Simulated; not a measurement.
The system is CuO.

```
CELL_PARAMETERS angstrom
0.00000 -2.11656 -2.11656
-2.11656 0.00000 -2.11656
2.11656 2.11656 -4.23312
ATOMIC_POSITIONS crystal
Cu 0.50389 0.47699 0.48801
Cu 0.00389 0.97699 0.98801
O 0.74611 0.77301 0.76199
O 0.24611 0.27301 0.26199
```

The cell comes from a database or a generator and needn't be the stable form of this composition.

```yaml
Program: an electronic-structure code
Task: relaxation of cell and atoms
Functional: PBEsol
Potentials_or_basis: built-in PAW
Cutoff: "420 eV (not typed: the program's choice for these potentials)"
k_mesh: 10 × 10 × 6
Occupations: fermi-dirac, width 0.05 eV
Spin: no spin polarisation
Hubbard_terms: Cu d U = 5.3 eV
```

At the start: volume 9.48 Å³/atom.

Task: Where does the relaxation end?

Result: It ends after 8 steps and the volume is 9.22 Å³/atom (-2.7 %); space group Fm-3m (No. 225, to 0.05 Å).

Step by step:
| step | energy change (eV) | largest force (eV/Å) | volume (Å³) |
| --- | --- | --- | --- |
| 1 | 0.0000 | 1.2668 | 37.93 |
| 2 | -0.0941 | 1.0537 | 37.49 |
| 3 | -0.2651 | 0.0074 | 36.99 |
| 4 | -0.2660 | 0.0000 | 36.92 |
| 5 | -0.2662 | 0.0000 | 36.92 |
| 6 | -0.2613 | 0.0000 | 36.92 |
| 7 | -0.2615 | 0.0000 | 36.89 |
| 8 | -0.2613 | 0.0000 | 36.89 |

Final structure:
```xyz
4
Lattice="0.0007 -2.0982 -2.0937 -2.0979 0.0006 -2.0936 2.0992 2.0994 -4.1891" Properties=species:S:1:pos:R:3 pbc="T T T"
Cu    0.0010    0.0009   -4.1882
Cu    0.0014    2.0999   -6.2827
O     0.0015    0.0013   -6.2822
O     0.0005    0.0004   -2.0941
```

Caveat: the plane-wave basis is chosen anew once the cell has moved, so the energies of steps on either side of that aren't comparable; the pressure holds a Pulay correction of +0.9 GPa for the finite cutoff; the run has no spin polarisation; U without spin polarisation on a metal has little footing; the PAW data sets come from PBE, with cores solved anew for the run's functional, which leaves a small shift of forces and pressure.

The PBEsol+U cell relaxation behind this (4 atoms in its input) needed 2.8 min of wall time on 2 threads of Arm Neoverse V1, with a peak memory of 0.72 GiB. Command: `dft run input.yaml --threads 2 --pin off --max-ram 5632MiB --backend cpu --events-out ev --progress --plain --runs-dir out`. The host was shared, and the program was a development build.
